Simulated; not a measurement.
The cell is COD entry 9008622, as deposited and not checked against the literature; nothing was relaxed.

An input for CsH: DFT, PBEsol, all-electron LAPW, scalar-relativistic.

Command: `dft run input.yaml --threads 1 --pin off --max-ram 3072MiB --backend cpu --events-out ev --progress --plain --runs-dir out` The run took 8 s on 1 thread of Arm Neoverse V2, on a shared host, peak memory 0.23 GiB.

```yaml
crystal:
  lattice:
    - [0.0, 3.188, 3.188]
    - [3.188, 0.0, 3.188]
    - [3.188, 3.188, 0.0]
  atoms:
    - { symbol: Cs, position: [0.0, 0.0, 0.0] }
    - { symbol: H, position: [0.5, 0.5, 0.5] }
kpoints:
  mp_grid: { grid: [8, 8, 8] }
  band_path:
    path:
      - [0.0, 0.0, 0.0]
      - [0.5, 0.0, 0.5]
      - [0.625, 0.25, 0.625]
      - [0.375, 0.375, 0.75]
      - [0.0, 0.0, 0.0]
      - [0.5, 0.5, 0.5]
      - [0.5, 0.25, 0.75]
      - [0.5, 0.0, 0.5]
    npoints: 14
scf:
  occupations: { method: fermi_dirac, width: 0.03 }
hamiltonian:
  xc: pbesol
  pseudopotentials: { kind: all_electron, lapw: { basis_error: 0.0005 } }
output:
  forces: true
  stress: true
  eigenvalues: true
  fatbands: true
  populations: true
  dos: { projected: true, de: 0.2, e_range: [-14, 8] }
```

Set-up and iterations as logged by the program (the results part is left out, to be predicted):

```
Cs: projections on atomic orbitals take those of the free atom 1s2 2s2 2p6 3s2 3p6 3d10 4s2 4p6 4d10 5s2 5p6 6s1, of charge +0.00 (hamiltonian.pseudopotentials.projection_atoms)
H: projections on atomic orbitals take those of the free atom 1s1, of charge +0.00 (hamiltonian.pseudopotentials.projection_atoms)
LAPW: plane waves up to 5.336 Å⁻¹, error target 5.0e-4 eV per atom; small_component_spin mean_spin; H in spheres of 1.285 Å, 1 of its electrons in bands, Dirac shells []; Cs in spheres of 1.903 Å, 25 of its electrons in bands, Dirac shells []
Engine: dft
Pseudopotentials: kind: all_electron
Pseudopotential: Cs, LAPW, valence charge 25, Koelling and Harmon's equation, gaussian nucleus
Pseudopotential: H, LAPW, valence charge 1, Koelling and Harmon's equation, gaussian nucleus
Functional definition: PBEsol
  exchange = pbesol_x
  correlation = pbesol_c
Crystal: 2 atoms, lattice volume = 64.801 Å³
Basis set: ecut = 108.47613970651365 eV, 169 PW (Γ), exchange–correlation at level 2
Bands: 17, of which v1, the nominal top of the filled ones, is band 13 counted from 1 (12 counted from 0)
Symmetry: 48 space group operations
Space group: Fm-3m (ITA 225), of the structure as read, at distance tolerance 4.0e-5 Å
k-points: 29 of 512
Non-local potential: Cs, projectors of the file, none
Non-local potential: H, projectors of the file, none
Initial density: superposition of atomic densities (chi_scale 0.1, normalization cell, long waves kept (reshape's long-wave potential 0.00 eV rms))
Initial wavefunctions: plane waves of lowest kinetic energy (no species holds an atomic orbital)
Functional: x = pbesol(κ = 0.804, μ = 0.12345679012345678), c = pbesol(β = 0.046)
iter 1 solved again at ethr=3.92e-3 eV; its pass at ethr=1.00e-1 eV (dr2=1.02e0 eV) is discarded
SCF iter   1: F=—  HF=-211817.388429 eV  |F-HF|=—  |Δ(HF+E_count)|=         —  Δρ=2.54e-2  dr2=1.02e0  ethr=3.92e-3  ⟨swp⟩=2.1  Hψ=3119  notcnv=0
iter 2 solved again at ethr=1.90e-4 eV; its pass at ethr=3.91e-3 eV (dr2=4.95e-2 eV) is discarded
SCF iter   2: F=—  HF=-211816.599106 eV  |F-HF|=—  |Δ(HF+E_count)|=   7.89e-1  Δρ=5.48e-3  dr2=4.95e-2  ethr=1.90e-4  ⟨swp⟩=2.1  Hψ=2672  notcnv=0
SCF iter   3: F=—  HF=-211816.603003 eV  |F-HF|=—  |Δ(HF+E_count)|=         —  Δρ=1.67e-3  dr2=4.21e-3  ethr=1.90e-4  ⟨swp⟩=2.1  Hψ=1715  notcnv=0
the basis was enlarged: its passes take 333.0 KiB over the memory plan, 1 of 1 planned eigensolver slots
SCF iter   4: F=—  HF=-211816.607999 eV  |F-HF|=—  |Δ(HF+E_count)|=   5.00e-3  Δρ=3.69e-4  dr2=2.01e-4  ethr=1.62e-5  ⟨swp⟩=2.9  Hψ=1754  notcnv=0
SCF iter   5: F=—  HF=-211816.608248 eV  |F-HF|=—  |Δ(HF+E_count)|=   2.50e-4  Δρ=5.55e-5  dr2=4.23e-6  ethr=7.72e-7  ⟨swp⟩=3.0  Hψ=1721  notcnv=0
SCF iter   6: F=-211816.608256 eV  HF=-211816.608256 eV  |F-HF|=2.35e-7  |Δ(HF+E_count)|=   7.22e-6  Δρ=7.85e-6  dr2=7.60e-8  ethr=1.63e-8  ⟨swp⟩=3.0  Hψ=1687  notcnv=0
```

Question: What pressure will this run report?

Answer: -0.52 GPa (positive in compression).

Question: Is there a band gap?

Answer: 2.15 eV, direct at L (0.5, 0.5, 0.5).
